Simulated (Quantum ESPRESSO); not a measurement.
## LaSb: zone-centre phonons under several settings

```
CELL_PARAMETERS angstrom
0.00000 3.24500 3.24500
3.24500 0.00000 3.24500
3.24500 3.24500 0.00000
ATOMIC_POSITIONS crystal
La 0.00000 0.00000 0.00000
Sb 0.50000 0.50000 0.50000
```

All runs used Quantum ESPRESSO 7.5; k mesh 7 × 7 × 7; relaxed cell; no spin polarisation; cutoff 612 eV.

```csv
level,potentials,occupations,volume (Å³/atom),lowest optical mode without the field (cm⁻¹)
PBEsol,GBRV 1.5 PBEsol,"methfessel-paxton, width 0.2 eV",33.55,125
PBE,GBRV 1.5 PBE,"gaussian, width 0.272 eV",?,?
LDA,GBRV 1.5 LDA,"gaussian, width 0.2 eV",32.74,129
```

Q: What stands in the row left open?

A: Volume 35.04 Å³/atom; lowest optical mode without the field 119 cm⁻¹.

Wall-clock times: LDA phonon run, 9.2 min; PBEsol phonon run, 9.3 min; PBE phonon run, 9.5 min. They ran on one thread of Arm Neoverse V2. This isn't a like-for-like benchmark. The hosts were shared, so the times are rough.
